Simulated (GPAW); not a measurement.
PbS in GPAW: the effect of exact-exchange share

The system is PbS.

```
CELL_PARAMETERS angstrom
4.08970 0.00000 0.00000
-2.04485 3.54178 0.00000
0.00000 0.00000 3.78817
ATOMIC_POSITIONS crystal
Pb 0.00000 0.00000 0.00000
S 0.66667 0.33333 0.50000
```

Measurements of this composition are mostly on another form, of space group No. 225.

Alike in all runs:

- Program: GPAW 26.7.0
- Task: single point
- Potentials or basis: GPAW PAW data sets (gpaw-data 1.2.1)
- Cutoff: 450 eV
- Basis: pw
- k mesh: 3 × 3 × 2
- Occupations: fermi-dirac, width 0.05 eV
- Spin: no spin polarisation

Problem. One run gave: gap on the mesh 0.36 eV. Which exact-exchange share did it use?
A. 0.1
B. 0.35
C. 0.2
D. 0.25
E. 0.5

Solution. D.

```csv
exact-exchange share,functional,gap on the mesh (eV)
0.1,PBEh(alpha),none
0.2,PBEh(alpha),none
0.25,PBE0,0.36
0.35,PBEh(alpha),0.83
0.5,PBEh(alpha),1.50
```

Caveats: all runs use coarse meshes; exact exchange converges slowly with the k mesh, and this mesh is small; spin-orbit coupling is left out, which as a rule narrows the gap of such compounds by several tenths of an eV (some runs); an odd mesh through Γ misses points on the zone boundary, where band edges often lie (some runs).

A gap of «none» marks a metal or a gap under the smearing width.

Wall time of the runs with 2 atoms in the input: PBE0 single point, 2.7 min; PBEh(alpha) single point (4 runs), 2.2 to 3.5 min each. They ran on 4 MPI ranks of Arm Neoverse V2. This isn't a like-for-like benchmark. The hosts were shared with other jobs.
